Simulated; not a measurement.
The system is CuO.

```
Cu O
1.0
     4.16094    0.00000    0.00000
     0.00000    4.16094    0.00000
     0.00000    0.00000    3.88764
Cu O
3 3
Direct
  0.50000 0.00000 0.50000
  0.00000 0.50000 0.50000
  0.00000 0.00000 0.00000
  0.00000 0.00000 0.50000
  0.50000 0.00000 0.00000
  0.00000 0.50000 0.00000
```

Measurements of this composition are mostly on another form, of space group No. 15.

Base run:

```yaml
Program: an electronic-structure code
Functional: BLYP
Potentials_or_basis: built-in PAW
Cutoff: 420 eV
Density_cutoff: 1680 eV
k_mesh: 7 × 7 × 7
Occupations: fermi-dirac, width 0.05 eV
Spin: no spin polarisation
```

Its results: band gap on the k mesh none (metal or under the smearing width); pressure 7.5 GPa.

Task: The run is repeated on the same cell with these changes: functional from BLYP to LDA. What comes out?

Result: Band gap on the k mesh none (metal or under the smearing width); pressure -11.5 GPa.

LDA binds more tightly than BLYP, so the same cell stands under less pressure.

Caveats: an odd number of electrons without spin polarisation forces a metal; a magnetic or distorted state may lie lower; the run has no spin polarisation; semilocal functionals often make such compounds metallic where correlation or magnetic order opens a gap, which also shifts bond lengths; the PAW data sets come from PBE, with cores solved anew for the run's functional, which leaves a small shift of forces and pressure; the potentials were made for another functional, which shifts forces and pressure (some runs); the density of states is complete only up to the lowest level of the last band computed (some runs).

Not every run made on this cell is shown here.

Of two timed runs behind this (inputs of 6 atoms), the shorter needed 12 s of wall time and the longer 13 s, on 2 threads of Arm Neoverse V2 or Intel Xeon Platinum 8259CL (Skylake/Cascade Lake). Of these: LDA band structure, 13 s. Launch command: `dft run input.yaml --threads 2 --pin off --max-ram 5632MiB --backend cpu --events-out ev --progress --plain --runs-dir out`. The hosts were shared, so the times are rough. The program was a development build.
